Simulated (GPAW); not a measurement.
# SnTe (Fm-3m) in GPAW: settings compared

One crystal, SnTe, is run at these levels: PBE, PBEsol; tasks: single point, relaxation of cell and atoms.

All numbers are computed with GPAW 26.7.0; they aren't measurements. Logs are shortened: lines on timing, memory, paths and dates and some standing lists are left out, and cuts for length are marked. The log counts tension as positive stress, the text compression.

**What was measured.**

A printed reference work, textbook reports, for a bulk crystal of SnTe at 300 K: band gap 0.18 eV (direct).

The results are compared with them further down.

## 1. Starting point

Symmetry: Fm-3m, No. 225, cubic system. The conventional cell has a = 6.302 Å, b = 6.302 Å, c = 6.302 Å, α = 90.00°, β = 90.00°, γ = 90.00°. Around Te (site symmetry m-3m) lie 6 Sn at 3.15 Å. Sn (site symmetry m-3m) has 6 Te at 3.15 Å as nearest neighbours.

## 2. Single point, PBE

Input file run.py:

```python
from ase.dft.bandgap import bandgap
from ase.io import read, write
from ase.units import GPa
from gpaw import GPAW, PW

atoms = read('SnTe.xyz')

calc = GPAW(mode=PW(450),
            xc='PBE',
            kpts={'size': (6, 6, 6), 'gamma': True},
            occupations={'name': 'fermi-dirac', 'width': 0.05},
            nbands=19,
            maxiter=120,
            txt='gpaw.txt')
atoms.calc = calc
energy = atoms.get_potential_energy()
forces = atoms.get_forces()
stress = atoms.get_stress()
calc.write('gs.gpw')
write('result.traj', atoms)
print(f'Energy: {energy:.6f} eV')
print('Forces (eV/A):')
print(forces.round(4))
print('Stress (GPa):', (stress / GPa).round(3))
print('Fermi level:', round(calc.get_fermi_level(), 4), 'eV')
print(f'Gap: {bandgap(calc)[0]:.4f} eV, direct: {bandgap(calc, direct=True)[0]:.4f} eV')
```

Input file SnTe.xyz:

```xyz
2
Lattice="0.0000000000 3.1508500000 3.1508500000 3.1508500000 0.0000000000 3.1508500000 3.1508500000 3.1508500000 0.0000000000" Properties=species:S:1:pos:R:3 pbc="T T T"
Te     3.1508500000      3.1508500000      3.1508500000
Sn     0.0000000000      0.0000000000      0.0000000000
```

Potentials or basis: GPAW PAW data sets (gpaw-data 1.2.1), pw.

Command:

```sh
$ OMP_NUM_THREADS=1 python run.py
```

gpaw.txt:

```text
__  _  _
 | _ |_)|_||  |
 |__||  | ||/\| - 26.7.0

Input parameters:
  mode=PW(ecut=450.00000000000006),
  kpts=MonkhorstPack(size=(6, 6, 6), gamma=True),
  maxiter=120,
  nbands=19,
  occupations=Occupations(name='fermi-dirac', width=0.05),
  xc=XC(name='PBE')

Diagonalizing LCAO Hamiltonian
Converting LCAO to pw mode

                 Te

       Sn

Atoms  # Å, Bohr magnetons
|   | symbol |        x |        y |        z |    initial magnetic moments |
|---|--------|----------|----------|----------|-----------------------------|
| 0 |     Te | 3.150850 | 3.150850 | 3.150850 | ( 0.0000,  0.0000,  0.0000) |
| 1 |     Sn | 0.000000 | 0.000000 | 0.000000 | ( 0.0000,  0.0000,  0.0000) |

Unit cell  # Å
| periodic |        x |        y |        z |  lengths |    angles |
|----------|----------|----------|----------|----------|-----------|
|      yes | 0.000000 | 3.150850 | 3.150850 | 4.455975 | 60.000000 |
|      yes | 3.150850 | 0.000000 | 3.150850 | 4.455975 | 60.000000 |
|      yes | 3.150850 | 3.150850 | 0.000000 | 4.455975 | 60.000000 |

Number of symmetries: 48
Symmetry operations  # r_c * U_cc + t_c -> r_c
|    | kind |            matrix            |
|----|------|------------------------------|
|  0 |  σ   |  1, 0, 0,  1, 0,-1,  1,-1, 0 |
|  1 |  C2  |  1, 0, 0,  1,-1, 0,  1, 0,-1 |
|  2 |  E   |  1, 0, 0,  0, 1, 0,  0, 0, 1 |
|  3 |  σ   |  1, 0, 0,  0, 0, 1,  0, 1, 0 |
|  4 |  C4  |  1, 0,-1,  1, 0, 0,  1,-1, 0 |
|  5 |  S6  |  1, 0,-1,  1,-1, 0,  1, 0, 0 |
|  6 |  σ   |  1, 0,-1,  0, 1,-1,  0, 0,-1 |
|  7 |  C3  |  1, 0,-1,  0, 0,-1,  0, 1,-1 |
|  8 |  S6  |  1,-1, 0,  1, 0, 0,  1, 0,-1 |
|  9 |  C4  |  1,-1, 0,  1, 0,-1,  1, 0, 0 |
| 10 |  C3  |  1,-1, 0,  0,-1, 1,  0,-1, 0 |
| 11 |  σ   |  1,-1, 0,  0,-1, 0,  0,-1, 1 |
| 12 |  σ   |  0, 1, 0,  1, 0, 0,  0, 0, 1 |
| 13 |  C4  |  0, 1, 0,  0, 1,-1, -1, 1, 0 |
| 14 |  C3  |  0, 1, 0,  0, 0, 1,  1, 0, 0 |
| 15 |  S6  |  0, 1, 0, -1, 1, 0,  0, 1,-1 |
| 16 |  C2  |  0, 1,-1,  1, 0,-1,  0, 0,-1 |
| 17 |  σ   |  0, 1,-1,  0, 1, 0, -1, 1, 0 |
| 18 |  S4  |  0, 1,-1,  0, 0,-1,  1, 0,-1 |
| 19 |  C4  |  0, 1,-1, -1, 1, 0,  0, 1, 0 |
| 20 |  C3  |  0, 0, 1,  1, 0, 0,  0, 1, 0 |
| 21 |  σ   |  0, 0, 1,  0, 1, 0,  1, 0, 0 |
| 22 |  S6  |  0, 0, 1,  0,-1, 1, -1, 0, 1 |
| 23 |  C4  |  0, 0, 1, -1, 0, 1,  0,-1, 1 |
| 24 |  S4  |  0, 0,-1,  1, 0,-1,  0, 1,-1 |
| 25 |  C3  |  0, 0,-1,  0, 1,-1,  1, 0,-1 |
| 26 |  C2  |  0, 0,-1,  0,-1, 0, -1, 0, 0 |
| 27 |  S6  |  0, 0,-1, -1, 0, 0,  0,-1, 0 |
| 28 |  S4  |  0,-1, 1,  1,-1, 0,  0,-1, 0 |
| 29 |  C4  |  0,-1, 1,  0, 0, 1, -1, 0, 1 |
| 30 |  C2  |  0,-1, 1,  0,-1, 0,  1,-1, 0 |
| 31 |  σ   |  0,-1, 1, -1, 0, 1,  0, 0, 1 |
| 32 |  C3  |  0,-1, 0,  1,-1, 0,  0,-1, 1 |
| 33 |  S6  |  0,-1, 0,  0, 0,-1, -1, 0, 0 |
| 34 |  S4  |  0,-1, 0,  0,-1, 1,  1,-1, 0 |
| 35 |  C2  |  0,-1, 0, -1, 0, 0,  0, 0,-1 |
| 36 |  C2  | -1, 1, 0,  0, 1, 0,  0, 1,-1 |
| 37 |  S6  | -1, 1, 0,  0, 1,-1,  0, 1, 0 |
| 38 |  S4  | -1, 1, 0, -1, 0, 1, -1, 0, 0 |
| 39 |  C3  | -1, 1, 0, -1, 0, 0, -1, 0, 1 |
| 40 |  S6  | -1, 0, 1,  0, 0, 1,  0,-1, 1 |
| 41 |  C2  | -1, 0, 1,  0,-1, 1,  0, 0, 1 |
| 42 |  C3  | -1, 0, 1, -1, 1, 0, -1, 0, 0 |
| 43 |  S4  | -1, 0, 1, -1, 0, 0, -1, 1, 0 |
| 44 |  C2  | -1, 0, 0,  0, 0,-1,  0,-1, 0 |
| 45 |  i   | -1, 0, 0,  0,-1, 0,  0, 0,-1 |
| 46 |  σ   | -1, 0, 0, -1, 1, 0, -1, 0, 1 |
| 47 |  C2  | -1, 0, 0, -1, 0, 1, -1, 1, 0 |

BZ-sampling:
  Number of BZ points: 216
  Number of IBZ points: 16
[... 61 lines left out ...]
    |   5p |  4.000 |      -5.955 |    1.196 |
    |    s |        |      12.123 |    1.180 |
    |    p |        |      21.256 |    1.196 |
    |    d |        |       0.000 |    1.238 |

    Using partial waves for Te as LCAO basis

  Sn:
    name:    Tin
    Z:       50.0
    valence: 14
    core:    36
    charge:  0.0  # [|e|]
    compensation charges:
      type: gauss
      rc: 0.38  # [Å]
      lmax: 2
    cutoffs:
      filter: 2.23  # [Å]
      core: 2.35  # [Å]
    projectors
    | kind |    occ | energy [eV] | rcut [Å] |
    |------|--------|-------------|----------|
    |   5s |  2.000 |     -10.538 |    1.201 |
    |   5p |  2.000 |      -3.696 |    1.270 |
    |   4d | 10.000 |     -25.845 |    1.185 |
    |    s |        |      16.674 |    1.201 |
    |    p |        |      23.515 |    1.270 |
    |    d |        |       1.367 |    1.185 |

    Using partial waves for Sn as LCAO basis

Reference energy: -352801.376741  # eV

eigensolver:
  PPCG
  Converge bands: occupied
  niter=2

density mixing:
  MSR1-Mixer
  Pratt-step length: 0.05
  Maximum mixing coefficient: 0.75
  Old densities: 10
  SVD Regularization: 0.005
  Good broyden scale: 1.0
  Trust region scale: 1.0
  Backstep threshold: 4.0
  History deletion threshold: 6.0
  Fourier metric: weight=20.0, sigma=0.015

occupation numbers:
  Fermi-Dirac:
    width: 0.0500  # eV

poisson solver:
  ecut: 3600.0000000000005  # eV

xc functional:
  name: PBE with 2 nearest neighbor stencil

convergence criteria:
- Maximum [total energy] change in last 3 cyles: 0.0005 eV / valence electron
- Maximum integral of absolute [dens]ity change: 0.0001 electrons / valence electron
- Maximum integral of absolute [eigenst]ate change: 4e-08 eV^2 / valence electron
maximum number of iterations: 120

SCF iterations
|iter     | |      energy | eigst |  dens |
|---------|-|-------------|-------|-------|
|iter:   1| |   -7.805248 | -0.19 |       |
|iter:   2| |   -7.798922 | -2.34 | -1.48 |
|iter:   3| |   -7.768024 | -2.72 | -1.52 |
|iter:   4| |   -7.769308 | -4.18 | -2.11 |
|iter:   5| |   -7.769523c| -4.81 | -2.61 |
|iter:   6| |   -7.769532c| -6.25 | -3.32 |
|iter:   7| |   -7.769533c| -7.58c| -4.17c|

Converged in 7 steps
Energy contributions relative to reference atoms: (reference = -352801.376741)

Energy contributions:
  Kinetic:          15.261312
  Coulomb:         -15.306884
  Zero:              0.185958
  External:          0.000000
  Xc:               -7.908823
  Entropy:          -0.002192
  Spinorbit:         0.000000
  ----------------------------
  Free energy:      -7.770629
  Extrapolated:     -7.769533

dipole moment: (-21.374850, -21.374850, -21.374850)  # |e|*Ang

Fermi level: 6.521
Eigenvalues  # (at kpt = [0.000, 0.000, 0.000])
| band index |      eig [eV] | occ [0-2] |
|------------|---------------|-----------|
|          0 |       -15.434 |     2.000 |
|        ... |               |           |
|          2 |       -15.427 |     2.000 |
|          3 |       -15.427 |     2.000 |
|          4 |       -15.427 |     2.000 |
|          5 |        -6.329 |     2.000 |
|          6 |         1.800 |     2.000 |
|          7 |         4.307 |     2.000 |
[... 9 lines left out ...]
|         17 |        13.377 |     0.000 |
|         18 |        13.377 |     0.000 |

Gap: 0.106 eV
Transition (v -> c):
  (s=0, k=15, n=9, [0.50, 0.50, 0.50]) -> (s=0, k=15, n=10, [0.50, 0.50, 0.50])
No difference between direct/indirect transitions

Forces  # eV/Ang
|        x |        y |        z |
|----------|----------|----------|
| -0.00000 | -0.00000 |  0.00000 |  # Te   0
|  0.00000 |  0.00000 | -0.00000 |  # Sn   1

Stress tensor  # eV/Ang^3
|         x |         y |         z |
|-----------|-----------|-----------|
| -0.007574 | -0.000000 |  0.000000 |
| -0.000000 | -0.007574 |  0.000000 |
|  0.000000 |  0.000000 | -0.007574 |

# Writing to gs.gpw (mode='')
```

Run time: 9.5 s. Hardware: 1 thread of Arm Neoverse V1, shared host; peak memory 0.15 GiB.

Results:

```
Free energy            : -7.7706 eV
Pressure               : 1.2 GPa
Band gap on the k mesh : 0.11 eV, direct
```

Levels at points of the mesh, in eV from the valence-band top:
| k point | band 8 | band 9 | band 10 | band 11 | band 12 | band 13 |
| --- | --- | --- | --- | --- | --- | --- |
| (0.00, 0.00, 0.00) | -2.16 | -2.16 | -2.16 | 3.33 | 3.33 | 3.33 |
| (0.50, 0.50, 0.00) | -5.59 | -3.76 | -3.76 | 2.17 | 4.91 | 4.91 |
| (0.50, 0.50, 0.50) | -1.82 | -1.82 | 0.00 | 0.11 | 0.35 | 0.35 |

Caveat: the cutoff is short for stress and forces, so pressures can be off by a GPa or more; spin-orbit coupling is left out, which moves the levels of the heavy elements.

## 3. Relaxation of cell and atoms, PBEsol

Input file run.py:

```python
from ase import Atoms
from ase.filters import FrechetCellFilter
from ase.io import write
from ase.optimize import BFGS
from gpaw import GPAW, PW, setup_paths

setup_paths.insert(0, '.')

atoms = Atoms(['Te', 'Sn'],
              cell=[[0.0, 3.15085, 3.15085],
                    [3.15085, 0.0, 3.15085],
                    [3.15085, 3.15085, 0.0]],
              scaled_positions=[[0.5, 0.5, 0.5],
                                [0.0, 0.0, 0.0]],
              pbc=True)

calc = GPAW(mode=PW(600),
            xc='PBEsol',
            kpts={'size': (7, 7, 7), 'gamma': True},
            occupations={'name': 'fermi-dirac', 'width': 0.05},
            nbands=19,
            convergence={'density': 1e-05, 'forces': 0.0001},
            maxiter=150,
            txt='gpaw.txt')
atoms.calc = calc
opt = BFGS(FrechetCellFilter(atoms), trajectory='relax.traj', logfile='-')
done = opt.run(fmax=0.02, steps=60)
calc.write('gs.gpw')
write('result.traj', atoms)
print('Converged:', done)
print('Cell:', atoms.cell.cellpar().round(4))
print('Volume:', round(atoms.get_volume(), 4))
print(atoms.get_scaled_positions().round(5))
```

Potentials or basis: PAW data sets generated in the run's folder for this functional, pw.

Command:

```sh
$ gpaw-setup -f PBEsol Sn Te
$ OMP_NUM_THREADS=1 python run.py
```

It took 43 s on 1 thread of Arm Neoverse V2, shared host; peak memory 0.19 GiB.

The run converged. Its results:

| Item | Value |
| --- | --- |
| Free energy | -8.6108 eV |
| Relaxed volume | 30.83 Å³/atom |
| Relaxed cell | a = 4.435 Å, b = 4.435 Å, c = 4.435 Å, α = 60.00°, β = 60.00°, γ = 60.00° |
| Space group after relaxing (to 0.05 Å) | Fm-3m (No. 225) |
| Energy gained by relaxing | 0.9 meV/atom |
| Ionic steps | 3 |
| Pressure after relaxing | 0.0 GPa |

Step by step:
```tsv
step	energy change (eV)	largest force (eV/Å)	pressure (GPa)	volume (Å³)
1	0.0000	0.0000	-0.65	62.56
2	-0.0006	0.0000	-0.53	62.39
3	-0.0017	0.0000	0.01	61.66
```

Final structure:
```
CELL_PARAMETERS angstrom
0.00000 3.13570 3.13570
3.13570 0.00000 3.13570
3.13570 3.13570 0.00000
ATOMIC_POSITIONS crystal
Te 0.50000 0.50000 0.50000
Sn 0.00000 0.00000 0.00000
```

Levels at points of the mesh, in eV from the Fermi level:
```csv
k point,band 7,band 8,band 9,band 10,band 11,band 12,band 13,band 14
"(0.00, 0.00, 0.00)",-4.68,-2.23,-2.23,-2.23,3.31,3.31,3.31,4.67
```

Caveat: this odd mesh misses L, where the gap lies, so gap, dielectric constants and Born charges aren't listed; the real-space grid changes only in steps as the cell moves.

## 4. How close it comes

Step 2. Measured gap of SnTe: 0.18 eV (direct; 300 K; a printed reference work, textbook). This calculation gives 0.11 eV (-0.07 eV). Spin-orbit coupling on Sn, Te is left out. The value is that of PBE on a finite k mesh, which can miss the band edges, without temperature or zero-point motion. Semilocal functionals fall short of measured gaps as a rule.
